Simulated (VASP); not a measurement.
# IrO2 (P4_2/mnm) in VASP: vibrations by perturbation theory with LDA

Aim: the vibrations by perturbation theory of IrO2 with LDA.

Program: VASP 6.6.1. These are calculated values, not measurements. Logs are shortened: lines on timing, memory, paths and dates and some standing lists are left out, and cuts for length are marked.

**1. The cell of the first run**

It takes space group P4_2/mnm (No. 136, tetragonal). Conventional cell: a = 4.280 Å, b = 4.280 Å, c = 3.095 Å, α = 90.00°, β = 90.00°, γ = 90.00°. O (site symmetry m2m) has 3 Ir at 1.88 to 1.93 Å and 1 O at 2.29 Å within 2.5 Å. Ir (site symmetry mmm) has 6 O at 1.88 to 1.93 Å within 2.5 Å.

**2. Vibrations by perturbation theory, LDA (9.45 Å³/atom, zone-centre modes at volume x 0.92)**

File INCAR:

```
PREC = Accurate
ENCUT = 520
EDIFF = 1E-8
ISMEAR = 1
SIGMA = 0.2
LREAL = False
LASPH = True
NELM = 60
ALGO = Normal
ISIF = 2
LWAVE = False
LCHARG = False
GGA = CA
NBANDS = 30
IBRION = 8
NSW = 1
KPAR = 4
```

File KPOINTS:

```
Automatic mesh
0
Gamma
  8 8 12
```

File POSCAR:

```
IrO2
1.0
    4.2798702872      0.0000000000      0.0000000000
    0.0000000000      4.2798702872      0.0000000000
    0.0000000000      0.0000000000      3.0948037970
O Ir
4 2
Direct
    0.3104732883      0.3104732883      0.0000000000
    0.1895267117      0.8104732883      0.5000000000
    0.6895267117      0.6895267117      0.0000000000
    0.8104732883      0.1895267117      0.5000000000
    0.0000000000      0.0000000000      0.0000000000
    0.5000000000      0.5000000000      0.5000000000
```

Potentials or basis: VASP PAW LDA potentials, release 64 (O, Ir).

On the command line:

```console
cat potpaw_LDA.64/O/POTCAR potpaw_LDA.64/Ir/POTCAR > POTCAR
mpirun -np 4 vasp_std > vasp.out
```

OUTCAR:

```text
PREC = Accurate
   ENCUT = 520
   EDIFF = 1E-8
   ISMEAR = 1
   LREAL = False
   LASPH = True
   NELM = 60
   ISIF = 2
   GGA = CA
   IBRION = 8
   NSW = 1

 ion  position               nearest neighbor table
   1  0.310  0.310  0.000-   5 1.88   6 1.93   6 1.93
   2  0.190  0.810  0.500-   6 1.88   5 1.93   5 1.93
   3  0.690  0.690  0.000-   5 1.88   6 1.93   6 1.93
   4  0.810  0.190  0.500-   6 1.88   5 1.93   5 1.93
   5  0.000  0.000  0.000-   1 1.88   3 1.88   2 1.93   4 1.93   2 1.93   4 1.93   6 3.40   6 3.40
                             6 3.40   6 3.40   6 3.40   6 3.40   6 3.40   6 3.40
   6  0.500  0.500  0.500-   2 1.88   4 1.88   3 1.93   1 1.93   1 1.93   3 1.93   5 3.40   5 3.40
                             5 3.40   5 3.40   5 3.40   5 3.40   5 3.40   5 3.40

  LATTYP: Found a simple tetragonal cell.
 ALAT       =     4.2798702872
 C/A-ratio  =     0.7231069143

  Lattice vectors:

 A1 = (   4.2798702872,   0.0000000000,   0.0000000000)
 A2 = (   0.0000000000,   4.2798702872,   0.0000000000)
 A3 = (   0.0000000000,   0.0000000000,   3.0948037970)

Analysis of symmetry for initial positions (statically):
=====================================================================
 Subroutine PRICEL returns:
 Original cell was already a primitive cell.

 Routine SETGRP: Setting up the symmetry group for a
 simple tetragonal supercell.

 Subroutine GETGRP returns: Found 16 space group operations
 (whereof  8 operations were pure point group operations)
 out of a pool of 16 trial point group operations.

The static configuration has the point symmetry D_2h.
 The point group associated with its full space group is D_4h.

Analysis of symmetry for dynamics (positions and initial velocities):
=====================================================================
 Subroutine PRICEL returns:
 Original cell was already a primitive cell.

 Routine SETGRP: Setting up the symmetry group for a
 simple tetragonal supercell.

 Subroutine GETGRP returns: Found 16 space group operations
 (whereof  8 operations were pure point group operations)
 out of a pool of 16 trial point group operations.

The dynamic configuration has the point symmetry D_2h.
 The point group associated with its full space group is D_4h.

 Subroutine INISYM returns: Found 16 space group operations
 (whereof  8 operations are pure point group operations),
 and found     1 'primitive' translations

[... 968 lines left out ...]
      direct lattice vectors                 reciprocal lattice vectors
     4.279870287  0.000000000  0.000000000     0.233651941  0.000000000  0.000000000
     0.000000000  4.279870287  0.000000000     0.000000000  0.233651941  0.000000000
     0.000000000  0.000000000  3.094803797     0.000000000  0.000000000  0.323122261

 POSITION                                       TOTAL-FORCE (eV/Angst)
 -----------------------------------------------------------------------------------
      1.32879      1.32879      0.00000         0.000168      0.000168     -0.000000
      0.81115      3.46872      1.54740        -0.000168      0.000168     -0.000000
      2.95108      2.95108      0.00000        -0.000168     -0.000168      0.000000
      3.46872      0.81115      1.54740         0.000168     -0.000168     -0.000000
      0.00000      0.00000      0.00000         0.000000      0.000000     -0.000000
      2.13994      2.13994      1.54740         0.000000      0.000000     -0.000000
 -----------------------------------------------------------------------------------
    total drift:                                0.000000      0.000000      0.000000

  FREE ENERGIE OF THE ION-ELECTRON SYSTEM (eV)
  ---------------------------------------------------
  free  energy   TOTEN  =       -48.1982884025 eV

  energy  without entropy=      -48.2020671338  energy(sigma->0) =      -48.19954798

[... ionic steps 2 to 15 ...]

--------------------------------------- Ionic step       16  -------------------------------------------

------------------------ aborting loop because EDIFF is reached ----------------------------------------

[... ionic steps 17 to 17 ...]

--------------------------------------- Ionic step       18  -------------------------------------------

 Free energy of the ion-electron system (eV)
  ---------------------------------------------------
  ---------------------------------------------------
  free energy    TOTEN  =        -0.17496127 eV

  energy without entropy =       -0.17496127

------------------------ aborting loop because EDIFF is reached ----------------------------------------

 INTERNAL STRAIN TENSOR  FOR ION    5  DIRECTION 3   (eV/Angst):
 -----------------------------------------------------------------------------
     0.00675  0.01318  0.00000
     0.01318  0.00675  0.00000
     0.00000  0.00000  0.00828

 INTERNAL STRAIN TENSOR FOR ION    6 for displacements in x,y,z  (eV/Angst):
          X           Y           Z          XY          YZ          ZX
  --------------------------------------------------------------------------------
  x     0.00000     0.00000     0.00000     0.00000     0.00000     0.00000
  y     0.00000     0.00000     0.00000     0.00000     0.00000     0.00000
  z     0.00000     0.00000     0.00000     0.00000     0.00000     0.00000

 SECOND DERIVATIVES (NOT SYMMETRIZED)
 ------------------------------------
               1X          1Y          1Z          2X          2Y          2Z          3X          3Y          3Z          4X          4Y          4Z          5X          5Y          5Z          6X          6Y          6Z
  1X   -27.240827  -21.256046    0.000000    0.217883   -1.189728    0.000000   -0.025136    1.947453    0.000000    1.728274    1.186799    0.000000   11.708034   10.391877    0.000000   13.611773    8.919647    0.000000
  1Y   -21.256046  -27.240827    0.000000    1.186799    1.728274    0.000000    1.947453   -0.025136    0.000000   -1.189728    0.217883    0.000000   10.391877   11.708034    0.000000    8.919647   13.611773    0.000000
  1Z     0.000000    0.000000  -32.450023    0.000000    0.000000    1.263104    0.000000    0.000000   -3.974245    0.000000    0.000000    1.263104    0.000000    0.000000    7.028437    0.000000    0.000000   26.869624
  2X     0.217883    1.189728    0.000000  -27.240827   21.256046    0.000000    1.728274   -1.186799    0.000000   -0.025136   -1.947453    0.000000   13.611773   -8.919647    0.000000   11.708034  -10.391877    0.000000
  2Y    -1.186799    1.728274    0.000000   21.256046  -27.240827    0.000000    1.189728    0.217883    0.000000   -1.947453   -0.025136    0.000000   -8.919647   13.611773    0.000000  -10.391877   11.708034    0.000000
  2Z     0.000000    0.000000    1.263104    0.000000    0.000000  -32.450023    0.000000    0.000000    1.263104    0.000000    0.000000   -3.974245    0.000000    0.000000   26.869624    0.000000    0.000000    7.028437
  3X    -0.025136    1.947453    0.000000    1.728274    1.186799    0.000000  -27.240827  -21.256046    0.000000    0.217883   -1.189728    0.000000   11.708034   10.391877    0.000000   13.611773    8.919647    0.000000
  3Y     1.947453   -0.025136    0.000000   -1.189728    0.217883    0.000000  -21.256046  -27.240827    0.000000    1.186799    1.728274    0.000000   10.391877   11.708034    0.000000    8.919647   13.611773    0.000000
  3Z     0.000000    0.000000   -3.974245    0.000000    0.000000    1.263104    0.000000    0.000000  -32.450023    0.000000    0.000000    1.263104    0.000000    0.000000    7.028437    0.000000    0.000000   26.869624
  4X     1.728274   -1.186799    0.000000   -0.025136   -1.947453    0.000000    0.217883    1.189728    0.000000  -27.240827   21.256046    0.000000   13.611773   -8.919647    0.000000   11.708034  -10.391877    0.000000
  4Y     1.189728    0.217883    0.000000   -1.947453   -0.025136    0.000000   -1.186799    1.728274    0.000000   21.256046  -27.240827    0.000000   -8.919647   13.611773    0.000000  -10.391877   11.708034    0.000000
  4Z     0.000000    0.000000    1.263104    0.000000    0.000000   -3.974245    0.000000    0.000000    1.263104    0.000000    0.000000  -32.450023    0.000000    0.000000   26.869624    0.000000    0.000000    7.028437
  5X    11.682428   10.371546    0.000000   13.636893   -8.915336    0.000000   11.682428   10.371546    0.000000   13.636893   -8.915336    0.000000  -54.258546   -2.912026    0.000000    3.619904   -0.000394    0.000000
  5Y    10.371546   11.682428    0.000000   -8.915336   13.636893    0.000000   10.371546   11.682428    0.000000   -8.915336   13.636893    0.000000   -2.912026  -54.258546    0.000000   -0.000394    3.619904    0.000000
  5Z     0.000000    0.000000    7.024792    0.000000    0.000000   26.861328    0.000000    0.000000    7.024792    0.000000    0.000000   26.861328    0.000000    0.000000  -59.777712    0.000000    0.000000   -7.994527
  6X    13.636893    8.915336    0.000000   11.682428  -10.371546    0.000000   13.636893    8.915336    0.000000   11.682428  -10.371546    0.000000    3.619904    0.000394    0.000000  -54.258546    2.912026    0.000000
  6Y     8.915336   13.636893    0.000000  -10.371546   11.682428    0.000000    8.915336   13.636893    0.000000  -10.371546   11.682428    0.000000    0.000394    3.619904    0.000000    2.912026  -54.258546    0.000000
  6Z     0.000000    0.000000   26.861328    0.000000    0.000000    7.024792    0.000000    0.000000   26.861328    0.000000    0.000000    7.024792    0.000000    0.000000   -7.994527    0.000000    0.000000  -59.777712

 Eigenvectors and eigenvalues of the dynamical matrix
 ----------------------------------------------------

   1 f  =   27.988994 THz   175.860036 2PiTHz  933.612347 cm-1   115.753126 meV
             X         Y         Z           dx          dy          dz
      1.328785  1.328785  0.000000    -0.353553   -0.353553   -0.000000
      0.811150  3.468721  1.547402     0.353553   -0.353553    0.000000
      2.951085  2.951085  0.000000     0.353553    0.353553    0.000000
      3.468721  0.811150  1.547402    -0.353553    0.353553    0.000000
      0.000000  0.000000  0.000000     0.000000    0.000000   -0.000000
      2.139935  2.139935  1.547402     0.000000    0.000000    0.000000
[... 145 lines left out ...]
  18 f/i=    0.004548 THz     0.028574 2PiTHz    0.151696 cm-1     0.018808 meV
             X         Y         Z           dx          dy          dz
      1.328785  1.328785  0.000000     0.181011   -0.054554    0.000000
      0.811150  3.468721  1.547402     0.180934   -0.054297    0.000000
      2.951085  2.951085  0.000000     0.181011   -0.054554    0.000000
      3.468721  0.811150  1.547402     0.180934   -0.054297    0.000000
      0.000000  0.000000  0.000000     0.626851   -0.188314    0.000000
      2.139935  2.139935  1.547402     0.626986   -0.188764    0.000000

--------------------------------------------------------------------------------------------------------

 ELASTIC MODULI CONTR FROM IONIC RELAXATION (kBar)
 Direction    XX          YY          ZZ          XY          YZ          ZX
 --------------------------------------------------------------------------------
 XX       -2183.5655   1427.0978    811.3330      0.0000      0.0000      0.0000
 YY        1427.0978  -2183.5655    811.3330      0.0000     -0.0000     -0.0000
 ZZ         811.3330    811.3330  -1740.3553     -0.0000      0.0000      0.0000
 XY           0.0000      0.0000     -0.0000   -198.4442      0.0000      0.0000
 YZ           0.0000     -0.0000      0.0000      0.0000  -1530.6405     -0.0000
 ZX           0.0000     -0.0000      0.0000      0.0000     -0.0000  -1455.4948
 --------------------------------------------------------------------------------
```

Wall time 4.6 min (4 MPI ranks of Intel Xeon 6975P-C (Granite Rapids), shared host); peak memory 0.78 GiB.

What came out:

```yaml
Highest_phonon_frequency_at_Γ_LO-TO_splitting_left_out: 934 cm⁻¹
```

Phonon frequencies in cm⁻¹ (negative: imaginary):
| q point | frequencies |
| --- | --- |
| (0.000, 0.000, 0.000) | 0 0 0 46 207 278 278 366 386 386 696 696 820 832 918 924 924 934 |

Caveat: the cell differs from its parent crystal (zone-centre modes at volume x 0.92); the cell stands under pressure or tension, which shifts response properties; spin-orbit coupling is left out, which moves the levels of the heavy elements.
